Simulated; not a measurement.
Set up this calculation, as the native input.

```yaml
Task: single point
Functional: PBE
Potentials_or_basis: built-in PAW
Cutoff: "420 eV (not typed: the program's choice for these potentials)"
k_mesh: 10 × 10 × 10
Occupations: gaussian, width 0.016 eV
Spin: no spin polarisation
```

Crystal: LuN.

```xyz
2
Lattice="0.0000 2.3830 2.3830 2.3830 0.0000 2.3830 2.3830 2.3830 0.0000" Properties=species:S:1:pos:R:3 pbc="T T T"
Lu    0.0000    0.0000    0.0000
N     2.3830    2.3830    2.3830
```

The input as run:

input.yaml

```yaml
crystal:
  lattice:
    - [0.0, 2.383, 2.383]
    - [2.383, 0.0, 2.383]
    - [2.383, 2.383, 0.0]
  atoms:
    - { symbol: Lu, position: [0.0, 0.0, 0.0] }
    - { symbol: "N", position: [0.5, 0.5, 0.5] }
hamiltonian:
  xc: pbe
  pseudopotentials: { kind: paw }
kpoints:
  mp_grid: { grid: [10, 10, 10] }
scf:
  occupations: { method: gaussian, width: 0.016 }
output:
  forces: true
  stress: true
  eigenvalues: true
  write_density: true
  write_potential: true
  elf: true
  volumetric_format: npy
```

Potentials or basis: built-in PAW.

The run is started by

```console
$ dft run input.yaml --threads 2 --pin off --max-ram 5632MiB --backend cpu --events-out ev --progress --plain --runs-dir out
```

It gave:

```
Pressure : -0.5 GPa
```

Caveat: the pressure holds a Pulay correction of +0.4 GPa for the finite cutoff.

Run time: 1.4 s on 2 threads of Arm Neoverse V1 (shared host), peak memory 0.3 GiB.
